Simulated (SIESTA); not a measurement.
Runs of SIESTA 5.4.2 on BaBrF. The structure is tetragonal, space group P4/nmm (No. 129). The conventional cell has a = 4.508 Å, b = 4.508 Å, c = 7.441 Å, α = 90.00°, β = 90.00°, γ = 90.00°. Around Ba (site symmetry 4mm) lie 4 F at 2.67 Å. Br (site symmetry 4mm) has 5 Ba at 3.40 to 3.41 Å and 4 F at 3.45 Å and 4 Br at 3.89 Å as nearest neighbours. F (site symmetry -4m2) is surrounded by 4 Ba at 2.67 Å. 

```csv
task,level,potentials or basis,k mesh,gap on the mesh (eV),pressure (GPa),V0 of scaled cells (Å³/atom),B0 (GPa),largest force (eV/Å)
band structure,PBEsol,"PseudoDojo 0.4 standard (PBEsol files), DZP (energy shift 0.003 Ry; two zetas on semicore shells; d shell added on Ba)",6 × 6 × 4,5.08,(a),-,-,(b)
equation of state,PBEsol,"PseudoDojo 0.4 standard (PBEsol files), DZP (energy shift 0.003 Ry; two zetas on semicore shells; d shell added on Ba)",4 × 4 × 3,-,-,24.76,49,-
band structure,BLYP,"PseudoDojo 0.4 standard (PBE files), DZP (energy shift 0.003 Ry; two zetas on semicore shells; d shell added on Ba)",6 × 6 × 4,5.20,4.5,-,-,0.20
band structure,LDA,"PseudoDojo 0.4 standard (LDA files), DZP (energy shift 0.003 Ry; two zetas on semicore shells; d shell added on Ba)",6 × 6 × 4,4.99,-3.0,-,-,0.15
equation of state,PBEsol,"PseudoDojo 0.4 standard (PBEsol files), DZP (energy shift 0.003 Ry; two zetas on semicore shells; d shell added on Ba)",6 × 6 × 4,-,-,24.76,49,-
```

Alike in all rows: no spin polarisation; cell as given; smearing fermi-dirac 0.05 eV; grid cutoff 800 Ry; energy shift 0.003 Ry.

Problem. Estimate the missing entries.

Solution. (a) -0.8; (b) 0.03.

Caveats: this set's barium file shifts pressures by up to 1 GPa against other sets; the basis of atomic orbitals isn't converged, which shifts pressures, moduli and gaps; spin-orbit coupling is left out, which moves the levels of the heavy elements (some runs); the cell was scaled at fixed shape and fractional positions, which overstates the stiffness of a crystal with free parameters, most of all of layers and chains (some runs); the potentials were made for another functional, which shifts forces and pressure (some runs).

A k mesh can miss the band edges, and the runs leave out spin-orbit coupling on Ba, Br.

Not every run made on this cell is shown here.

Wall times with 6 atoms in the input: LDA band structure, 1.7 min; PBEsol band structure, 1.8 min; BLYP band structure, 2 min; PBEsol equation of state (2 runs), 9.2 to 10 min each. They ran on one thread of various AMD EPYC, Arm Neoverse and Intel Xeon processors. Each time covers all that its run computed. The hosts were shared with other jobs, which can slow a run.
